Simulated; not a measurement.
# Si (I4/mmm): further runs

One crystal, Si, is run at these levels: PBEsol; tasks: single point, equation of state.

Everything below comes from runs of the program. Logs are shortened: lines on timing, memory, paths and dates and some standing lists are left out, and cuts for length are marked.

## 1. The structure

Symmetry: I4/mmm, No. 139, tetragonal system. Conventional cell: a = 3.254 Å, b = 3.254 Å, c = 2.641 Å, α = 90.00°, β = 90.00°, γ = 90.00°. Si (site symmetry 4/mmm) is surrounded by 10 Si at 2.64 to 2.65 Å.

This isn't the form of Si at room conditions, which is diamond.

## 2. Single point, PBEsol, 13.14 Å³/atom (volume scaled by 0.94)

input.yaml

```yaml
crystal:
  lattice:
    - [-1.5937032655, 1.5937032655, 1.29337678]
    - [1.5937032655, -1.5937032655, 1.29337678]
    - [1.5937032655, 1.5937032655, -1.29337678]
  atoms:
    - { symbol: Si, position: [0.0, 0.0, 0.0] }
hamiltonian:
  xc: pbesol
  pseudopotentials: { kind: paw }
kpoints:
  mp_grid: { grid: [13, 13, 13] }
scf:
  occupations: { method: fermi_dirac, width: 0.05 }
output:
  forces: true
  stress: true
  eigenvalues: true
  write_density: true
  write_potential: true
  elf: true
  volumetric_format: npy
```

Potentials or basis: built-in PAW.

The run is started by

```
dft run input.yaml --threads 2 --pin off --max-ram 5632MiB --backend cpu --events-out ev --progress --plain --runs-dir out
```

Output:

```text
Warning: RAYON_NUM_THREADS=2 ignored (pool sized by the plan → 2); use --threads N
Engine: dft, x86_64-unknown-linux-gnu
Pseudopotentials: kind: paw
Pseudopotential: Si, paw, valence charge 4, recommended cutoff 420 eV (normal), Si.paw
Functional definition: PBEsol
  exchange = pbesol_x
  correlation = pbesol_c
Crystal: 1 atoms, lattice volume = 13.140 Å³
Basis set: ecut = 420 eV, 273 PW (Γ), exchange–correlation on 36×36×36 points (8 copies of the dense FFT grid, shifted against one another)
Bands: 6, of which v1, the nominal top of the filled ones, is band 2 counted from 1 (1 counted from 0)
Symmetry: 16 space group operations
Space group: I4/mmm (ITA 139), of the structure as read, at distance tolerance 2.4e-5 Å
k-points: 196 of 2197
Non-local potential: Si, projectors of the file, l = 0: 2, l = 1: 2, l = 2: 2
PAW form: soft (Blöchl's): semilocal exchange-correlation on the pseudo side does not see the compensation charge
PAW frozen core: Si, regenerated for the run's functional, and the local potential with it (the file was generated under x = pbe(κ = 0.804, μ = 0.2195149727645171), c = pbe(β = 0.06672455060314922))
PAW one-centre angular grid: Si, 110 points (default); XC on 64 Gauss nodes
Initial density: superposition of atomic densities (neutral atoms: chi_scale 0, normalization atom), corrected by the library's trained network
Initial wavefunctions: pseudopotential atomic-orbital guess
Functional: x = pbesol(κ = 0.804, μ = 0.12345679012345678), c = pbesol(β = 0.046)
SCF iter   1: F=—  HF=-621.106052 eV  |F-HF|=—  |Δ(HF+E_count)|=         —  Δρ=1.97e-3  dr2=3.41e-4  ethr=1.77e-3  ⟨swp⟩=5.2  Hψ=11151  notcnv=0
preconditioner: auto → none  [metal: Δε(μ)=0.030 eV  Ē_g=14.625 eV  σ=0.050 eV  W_gap=0.15  n_scr=0 (ndim 8)  ℏωp=20.5 eV  f_vac=0.000  D(μ)=0.60/eV (n_scr^D=4)]
SCF iter   2: F=—  HF=-621.105999 eV  |F-HF|=—  |Δ(HF+E_count)|=   5.28e-5  Δρ=9.22e-4  dr2=6.78e-5  ethr=8.53e-6  ⟨swp⟩=1.8  Hψ=2922  notcnv=0
SCF iter   3: F=—  HF=-621.105996 eV  |F-HF|=—  |Δ(HF+E_count)|=   2.96e-6  Δρ=6.77e-5  dr2=3.07e-7  ethr=1.70e-6  ⟨swp⟩=2.0  Hψ=1520  notcnv=0
iter 4 did not close the SCF: its close was put off for the readings that it lacked (scf_convergence_deferred on its scf_iter line)
SCF iter   4: F=-621.105996 eV  HF=-621.105996 eV  |F-HF|=1.78e-8  |Δ(HF+E_count)|=  4.04e-10  Δρ=2.20e-5  dr2=1.84e-8  ethr=7.69e-9  ⟨swp⟩=1.7  Hψ=1367  notcnv=0
iter 5 did not close the SCF: its close was put off for the readings that it lacked (scf_convergence_deferred on its scf_iter line)
SCF iter   5: F=-621.105996 eV  HF=-621.105996 eV  |F-HF|=5.09e-11  |Δ(HF+E_count)|=   1.86e-8  Δρ=1.16e-6  dr2=6.00e-11  ethr=4.61e-10  ⟨swp⟩=1.1  Hψ=1150  notcnv=0
SCF iter   6: F=-621.105996 eV  HF=-621.105996 eV  |F-HF|=2.27e-13  |Δ(HF+E_count)|=  6.30e-11  Δρ=9.83e-8  dr2=7.71e-13  ethr=1.50e-12  ⟨swp⟩=3.5  Hψ=4482  notcnv=0
SCF 1 converged in 6 iterations: F = -621.105996 eV  dr2 = 7.71e-13
SCF converged after 6 iterations
Free energy (F): -621.105996 eV
Harris-Foulkes:  -621.105996 eV  (|F-HF|=2.27e-13)
Internal energy: -621.101238 eV  (E = F + TS)
E sigma→0 (E₀):  -621.103617 eV
Entropy (-TS):   -0.004758 eV (-4.758 meV/atom)
Fermi energy:    11.960347 eV
--- Per-component energies (eV) ---
  E_band       = 23.759945
  E_kinetic    = 43.357434
  E_local      = 5.368968  (includes V_loc(G=0)·N_el)
  E_nonlocal   = 25.546676
  E_hartree    = 0.391593
  E_xc         = -56.550533
  E_vxc        = -49.232395  (∫ρ·V_xc dr)
  E_paw        = -498.502874  (= ΣΔE_a)
  E_vpaw       = -2.063931  (= ΣTr[D̂ρ^β])
  E_aug_tail   = 0.000006  (compensation charges beyond the density's cutoff)
  E_ewald      = -140.744069
  E_core_change = 0.031561  (= ΣΔE_core)
  E_smearing   = -0.004758  (= −TS)
  E_closure    = 0.000000  (closes the sum)
  Σ components = -621.105996   (vs F -621.105996, Δ=0.00e0)
--- Forces (eV/Å), atoms counted from 1 ---
  atom   1  Si     0.00000000     0.00000000    -0.00000000
  max |Σ_I F_I| component: 1.97e-31 eV/Å
--- Stress (GPa, compression-positive) ---
        8.891702       0.000000      -0.000000
        0.000000       8.891702      -0.000000
        0.000000      -0.000000       6.792846
  P = ⅓ Tr σ = 8.1921 GPa (81.921 kbar)
--- Band table (eV; the first three rows and the last of 196) ---
  k-point 0: bands = ["-3.3458", "21.6999", "22.7938", "22.7938", "25.2445", "26.9280"]
  k-point 1: bands = ["-3.1770", "19.2321", "22.9001", "23.8046", "25.6332", "26.1724"]
  k-point 2: bands = ["-2.6716", "16.0076", "23.2039", "24.2183", "24.3216", "26.3171"]
  k-point 195: bands = ["8.2469", "9.5442", "11.4303", "13.5943", "16.4885", "18.9621"]
```

Run time: 4.4 s. Hardware: 2 threads of Intel Xeon at 2.50GHz (Skylake/Cascade Lake), shared host; peak memory 0.3 GiB.

What came out:

```yaml
Free_energy: -621.1060 eV
Pressure: 8.2 GPa
Band_gap_on_the_k_mesh: none (metal or under the smearing width)
```

Caveat: the PAW data sets come from PBE, with cores solved anew for the run's functional, which leaves a small shift of forces and pressure.

## 3. Single point, PBEsol, 13.42 Å³/atom (volume scaled by 0.96)

input.yaml: that of step 2 with these lines changed.

```diff
@@ -2,5 +2,5 @@
   lattice:
-    - [-1.5937032655, 1.5937032655, 1.29337678]
-    - [1.5937032655, -1.5937032655, 1.29337678]
-    - [1.5937032655, 1.5937032655, -1.29337678]
+    - [-1.6049268977, 1.6049268977, 1.3024853673]
+    - [1.6049268977, -1.6049268977, 1.3024853673]
+    - [1.6049268977, 1.6049268977, -1.3024853673]
   atoms:
```

Potentials or basis: built-in PAW.

The run is started by

```
dft run input.yaml --threads 2 --pin off --max-ram 5632MiB --backend cpu --events-out ev --progress --plain --runs-dir out
```

It took 5.4 s on 2 threads of Intel Xeon at 2.50GHz (Skylake/Cascade Lake), shared host; peak memory 0.29 GiB.

Results (log left out):

```
Free energy            : -621.1179 eV
Pressure               : 5.5 GPa
Band gap on the k mesh : none (metal or under the smearing width)
```

Caveat: the PAW data sets come from PBE, with cores solved anew for the run's functional, which leaves a small shift of forces and pressure.

## 4. Single point, PBEsol, 13.70 Å³/atom (volume scaled by 0.98)

input.yaml: that of step 3 with these lines changed.

```diff
@@ -2,5 +2,5 @@
   lattice:
-    - [-1.6049268977, 1.6049268977, 1.3024853673]
-    - [1.6049268977, -1.6049268977, 1.3024853673]
-    - [1.6049268977, 1.6049268977, -1.3024853673]
+    - [-1.6159957088, 1.6159957088, 1.3114683088]
+    - [1.6159957088, -1.6159957088, 1.3114683088]
+    - [1.6159957088, 1.6159957088, -1.3114683088]
   atoms:
```

The run is started by

```
dft run input.yaml --threads 2 --pin off --max-ram 5632MiB --backend cpu --events-out ev --progress --plain --runs-dir out
```

Wall time 8 s (2 threads of Intel Xeon at 2.50GHz (Skylake/Cascade Lake), shared host); peak memory 0.29 GiB.

The run converged. Its results:

| Property | Result |
| --- | --- |
| Free energy | -621.1254 eV |
| Pressure | 3.1 GPa |
| Band gap on the k mesh | none (metal or under the smearing width) |

Caveat: the PAW data sets come from PBE, with cores solved anew for the run's functional, which leaves a small shift of forces and pressure.

## 5. Single point, PBEsol, 13.98 Å³/atom

input.yaml

```yaml
crystal:
  lattice:
    - [-1.62691493, 1.62691493, 1.32032985]
    - [1.62691493, -1.62691493, 1.32032985]
    - [1.62691493, 1.62691493, -1.32032985]
  atoms:
    - { symbol: Si, position: [0.0, 0.0, 0.0] }
hamiltonian:
  xc: pbesol
  pseudopotentials: { kind: paw }
kpoints:
  mp_grid: { grid: [13, 13, 13] }
scf:
  occupations: { method: fermi_dirac, width: 0.05 }
output:
  forces: true
  stress: true
  eigenvalues: true
```

The run is started by

```
dft run input.yaml --threads 2 --pin off --max-ram 5632MiB --backend cpu --events-out ev --progress --plain --runs-dir out
```

Run time: 7 s. Hardware: 2 threads of Intel Xeon at 2.50GHz (Skylake/Cascade Lake), shared host; peak memory 0.29 GiB.

The run converged. Its results:

- Free energy: -621.1289 eV
- Pressure: 0.9 GPa
- Band gap on the k mesh: none (metal or under the smearing width)

Caveat: the PAW data sets come from PBE, with cores solved anew for the run's functional, which leaves a small shift of forces and pressure.

## 6. Single point, PBEsol, 14.26 Å³/atom (volume scaled by 1.02)

input.yaml: that of step 5 with these lines changed.

```diff
@@ -2,5 +2,5 @@
   lattice:
-    - [-1.62691493, 1.62691493, 1.32032985]
-    - [1.62691493, -1.62691493, 1.32032985]
-    - [1.62691493, 1.62691493, -1.32032985]
+    - [-1.6376895151, 1.6376895151, 1.3290740111]
+    - [1.6376895151, -1.6376895151, 1.3290740111]
+    - [1.6376895151, 1.6376895151, -1.3290740111]
   atoms:
```

Potentials or basis: built-in PAW.

The run is started by

```
dft run input.yaml --threads 2 --pin off --max-ram 5632MiB --backend cpu --events-out ev --progress --plain --runs-dir out
```

It took 4.8 s on 2 threads of Intel Xeon at 2.50GHz (Skylake/Cascade Lake), shared host; peak memory 0.29 GiB.

The run converged. Its results:

| Quantity | Value |
| --- | --- |
| Free energy | -621.1287 eV |
| Pressure | -1.0 GPa |
| Band gap on the k mesh | none (metal or under the smearing width) |

Caveat: the PAW data sets come from PBE, with cores solved anew for the run's functional, which leaves a small shift of forces and pressure.

## 7. Single point, PBEsol, 14.54 Å³/atom (volume scaled by 1.04)

input.yaml

```yaml
crystal:
  lattice:
    - [-1.6483241605, 1.6483241605, 1.3377046037]
    - [1.6483241605, -1.6483241605, 1.3377046037]
    - [1.6483241605, 1.6483241605, -1.3377046037]
  atoms:
    - { symbol: Si, position: [0.0, 0.0, 0.0] }
hamiltonian:
  xc: pbesol
  pseudopotentials: { kind: paw }
kpoints:
  mp_grid: { grid: [13, 13, 13] }
scf:
  occupations: { method: fermi_dirac, width: 0.05 }
output:
  forces: true
  stress: true
  eigenvalues: true
  write_density: true
  write_potential: true
  elf: true
  volumetric_format: npy
```

The run is started by

```
dft run input.yaml --threads 2 --pin off --max-ram 5632MiB --backend cpu --events-out ev --progress --plain --runs-dir out
```

Run time: 5.7 s. Hardware: 2 threads of Intel Xeon at 2.50GHz (Skylake/Cascade Lake), shared host; peak memory 0.3 GiB.

It converged, with:

- Free energy: -621.1254 eV
- Pressure: -2.7 GPa
- Band gap on the k mesh: none (metal or under the smearing width)

Caveat: the PAW data sets come from PBE, with cores solved anew for the run's functional, which leaves a small shift of forces and pressure.

## 8. Single point, PBEsol, 14.82 Å³/atom (volume scaled by 1.06)

input.yaml

```yaml
crystal:
  lattice:
    - [-1.6588233236, 1.6588233236, 1.3462252449]
    - [1.6588233236, -1.6588233236, 1.3462252449]
    - [1.6588233236, 1.6588233236, -1.3462252449]
  atoms:
    - { symbol: Si, position: [0.0, 0.0, 0.0] }
hamiltonian:
  xc: pbesol
  pseudopotentials: { kind: paw }
kpoints:
  mp_grid: { grid: [13, 13, 13] }
scf:
  occupations: { method: fermi_dirac, width: 0.05 }
output:
  forces: true
  stress: true
  eigenvalues: true
```

The run is started by

```
dft run input.yaml --threads 2 --pin off --max-ram 5632MiB --backend cpu --events-out ev --progress --plain --runs-dir out
```

It took 4.6 s on 2 threads of Intel Xeon at 2.50GHz (Skylake/Cascade Lake), shared host; peak memory 0.3 GiB.

The run converged. Its results:

```
Free energy            : -621.1194 eV
Pressure               : -4.2 GPa
Band gap on the k mesh : none (metal or under the smearing width)
```

Caveat: the PAW data sets come from PBE, with cores solved anew for the run's functional, which leaves a small shift of forces and pressure.

## 9. Equation of state, PBEsol

Potentials or basis: built-in PAW.

This step only gathers the single runs of the series.

What came out:

```yaml
Equilibrium_volume: 14.11 Å³/atom
Bulk_modulus_at_fixed_shape_and_positions: 97 GPa
Pressure_derivative_of_the_bulk_modulus: "4.8 (rough: it moves with the points fitted)"
```

Energy against volume, from the lowest point:
| volume (Å³/atom) | energy (meV/atom) |
| --- | --- |
| 13.140 | 22.88 |
| 13.420 | 10.99 |
| 13.699 | 3.50 |
| 13.979 | 0.00 |
| 14.258 | 0.14 |
| 14.538 | 3.46 |
| 14.818 | 9.49 |

Caveat: the cell was scaled at fixed shape and fractional positions, which overstates the stiffness of a crystal with free parameters, most of all of layers and chains.
